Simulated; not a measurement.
Cell and atoms are relaxed with the symmetry kept. Start:

Space group Fm-3m (No. 225). a = 10.634 Å, b = 10.634 Å, c = 10.634 Å, α = 90.00°, β = 90.00°, γ = 90.00°
```json
{"atom": "Cs", "site": "8c", "symmetry": "-43m", "x": "0.2500", "y": "0.7500", "z": "0.7500"}
{"atom": "Ta", "site": "4a", "symmetry": "m-3m", "x": "0.0000", "y": "0.0000", "z": "0.0000"}
{"atom": "Cl", "site": "24e", "symmetry": "4m.m", "x": "0.2279", "y": "0.0000", "z": "0.0000"}
```

The calculation used an electronic-structure code, DFT PBE, scalar-relativistic, plane waves, PAW.

Cutoff 420 eV; k points 6×6×6 on the computed 9-atom cell (Γ-centred); Gaussian smearing, width 0.10 eV; no spin polarisation.

Task: What does it relax to?

Result: The volume doesn't move by more than 0.01 Å³/atom to 33.40 Å³/atom, and the energy changes by under 0.1 meV/atom. Final structure:
```
CELL_PARAMETERS angstrom
0.00000 5.31708 5.31708
5.31708 0.00000 5.31708
5.31708 5.31708 0.00000
ATOMIC_POSITIONS crystal
Cs 0.25000 0.25000 0.25000
Cs 0.75000 0.75000 0.75000
Ta 0.00000 0.00000 0.00000
Cl 0.77206 0.22794 0.22794
Cl 0.22794 0.77206 0.22794
Cl 0.22794 0.77206 0.77206
Cl 0.77206 0.22794 0.77206
Cl 0.22794 0.22794 0.77206
Cl 0.77206 0.77206 0.22794
```

Spin–orbit coupling is left out, which can shift energies with elements as heavy as these. Spin polarisation was left out, and a magnetic state may lie lower.

Cost: 1 run of about 0.72 core-minutes, on Arm Neoverse V1 (shared hosts).